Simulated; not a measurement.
## ZrNi: constraining the magnetisation

System: ZrNi, an experimental structure (space group Cmcm); the cell holds 4 atoms. Source: COD entry 2310219, which need not be the ambient phase.

```
CELL_PARAMETERS angstrom
1.63400 -4.96850 0.00000
1.63400 4.96850 0.00000
0.00000 0.00000 4.10100
ATOMIC_POSITIONS crystal
Ni 0.91830 0.08170 0.25000
Ni 0.08170 0.91830 0.75000
Zr 0.63910 0.36090 0.25000
Zr 0.36090 0.63910 0.75000
```

Numbers behind element symbols give the atom's place in this list.

Level of theory: DFT, PBE, PAW, plane waves, scalar-relativistic.

```
Plane-wave cutoff : 420 eV
k-point mesh      : 8×8×6 (Γ-centred)
Occupations       : Gaussian smearing, 0.1 eV
Valence electrons : 60
```

The total moment includes the space between the atomic spheres.

For a metal this mesh leaves errors of several meV/atom.

The total moment of the cell is held fixed (separate Fermi levels for the two spins), shared at the start among the Ni atoms with one sign; no search for lower states follows. Energies are free energies per cell above the lowest run, the runs with a free moment included. A row is the solution that its start led to, not a proven minimum at that M. The run at M = 0 starts without moments and gives the spin-unpolarised solution; a state with cancelling moments wasn't tried, and may lie lower.

The run at M = 1.20 μB took 13 s on 2 threads of Arm Neoverse V2, on a shared host, peak memory 0.57 GiB.

```csv
fixed M (μB/cell),F − F(lowest) (meV/cell),moments of Ni1 Ni2 Zr3 Zr4 (μB)
0.00,0,0.00 0.00 0.00 0.00
0.30,13,0.04 0.04 0.05 0.05
0.60,?,?
0.90,99,0.11 0.11 0.15 0.15
1.20,167,0.16 0.16 0.19 0.19
1.50,?,?
1.80,340,0.26 0.26 0.28 0.28
2.10,448,0.31 0.31 0.32 0.32
2.40,573,0.36 0.36 0.37 0.37
```

Q: Fill in the row for M = 0.60 μB.

A: 47 meV; moments Ni1 0.07, Ni2 0.07, Zr3 0.10, Zr4 0.10 μB.

Q: Fill in the row for M = 1.50 μB.

A: 247 meV; moments Ni1 0.21, Ni2 0.21, Zr3 0.24, Zr4 0.24 μB.

With the constraint released: “parallel moments, free total moment [Ni1 2.00, Ni2 2.00 μB]” ends at 0.00 μB, 0 meV; “parallel moments scaled by 0.1, free total moment [Ni1 0.20, Ni2 0.20 μB]” ends at 0.00 μB, 0 meV.
